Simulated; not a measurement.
SrSnO3: do energies and stresses tell the same story?

Method: DFT PBE, scalar-relativistic, plane waves, PAW.

Plane waves to 420 eV, a k mesh through Γ of 8×8×8 on the computed 5-atom cell and Gaussian smearing (0.02 eV); no spin polarisation.

Relaxed cell: Pm-3m, a = 4.107 Å, b = 4.107 Å, c = 4.107 Å, α = 90.00°, β = 90.00°, γ = 90.00°, 5 atoms in the primitive cell. Whether it is the stable form of this composition wasn't checked.

Energies at zero smearing and pressures from the stress tensor, at volumes with shape and atoms relaxed:
```tsv
V (Å³/atom)	E − E(first) (meV/atom)	P (GPa)
12.190	0.00	24.73
12.605	-53.69	16.87
13.021	-88.64	10.26
13.436	-107.76	4.69
13.852	-113.72	0.01
14.267	-108.48	-3.91
14.683	-93.98	-7.19
15.237	-62.87	-10.64
```

Question: Check P = −dE/dV between neighbouring volumes, and get the bulk modulus from the pressures alone.

Answer: With 1 eV/Å³ = 160.2 GPa:
| middle V (Å³/atom) | −ΔE/ΔV (GPa) | mean P (GPa) |
| --- | --- | --- |
| 12.397 | 20.701 | 20.799 |
| 12.813 | 13.475 | 13.564 |
| 13.228 | 7.372 | 7.475 |
| 13.644 | 2.298 | 2.352 |
| 14.060 | -2.023 | -1.947 |
| 14.475 | -5.588 | -5.548 |
| 14.960 | -8.996 | -8.913 |

The two differ by 0.10 GPa at most. The mean of two end pressures misses the average over a step by about ΔV² P″/12, up to 0.11 GPa here; with that taken off 0.02 GPa remains. Around V = 13.852 Å³/atom, the two neighbours give B = −V ΔP/ΔV = 13.852 × 8.60 / 0.831 = 143.3 GPa, against B0 = 141.9 GPa from the Birch–Murnaghan fit of the energies.

Symmetry holds off the tilts and polar distortions that many cubic perovskites undergo.

Cost: 9 runs of about 2.4 core-minutes in all, on Intel Xeon Platinum 8259CL (Skylake/Cascade Lake) (shared hosts).